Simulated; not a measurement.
# Hf$_{2}$Au: what symmetry allows forces and stress to be

```
CELL_PARAMETERS angstrom
-1.53072 1.48760 5.94334
1.53072 -1.48760 5.94334
1.53072 1.48760 -5.94334
ATOMIC_POSITIONS crystal
Hf 0.32988 0.33610 0.00622
Hf 0.67012 0.67633 0.00622
Au 0.00000 0.98757 0.98757
```

Theory: DFT PBE, scalar-relativistic, plane waves, PAW.

Settings: cutoff 420 eV, Γ-centred mesh 18×18×18 on the computed 3-atom cell, Gaussian smearing of 0.10 eV; no spin polarisation.

This distorted cell has space group Imm2, with 4 operations.

Without a calculation: in which directions can each atom feel a force?

A force must be left unchanged by every operation that keeps its atom in place, so it lies in the space that those operations leave fixed. Atoms that the group maps onto each other feel forces of one size.
| atom | site symmetry | operations at the site | equivalent to atom | allowed force (Cartesian) |
| --- | --- | --- | --- | --- |
| Hf1 | m.. | 2 | 1 | in the plane normal to (0.00, 1.00, 0.00) |
| Hf2 | m.. | 2 | 1 | in the plane normal to (0.00, 1.00, 0.00) |
| Au3 | mm2 | 4 | 3 | along (1.00, 0.00, 0.00) |

That leaves 3 independent force components of 9, tied by 1 condition that the forces sum to zero, so 2 remain. A relaxation in this cell that keeps the symmetry moves the atoms in these directions alone.

And the stress tensor?

It must be invariant under the point group, which leaves 3 independent components: yz, xz, xy vanish.

Do the computed values obey this?

Yes. Forces (eV/Å):
```
Hf1 -0.121  0.000  2.043
Hf2 -0.121  0.000 -2.043
Au3  0.242  0.000  0.000
```

Stress (GPa, compression positive, xx yy zz yz xz xy): 22.05 27.93 21.90 0.00 0.00 0.00. The program imposes the same operations on density, forces and stress, so this confirms the analysis and is no independent test of the calculation.

Spin–orbit coupling is left out, which can shift energies with elements as heavy as these.

Run time: the PBE single point behind this (3 atoms in its input) took 78 s of wall time on one thread (processor not recorded). The program was a development build.
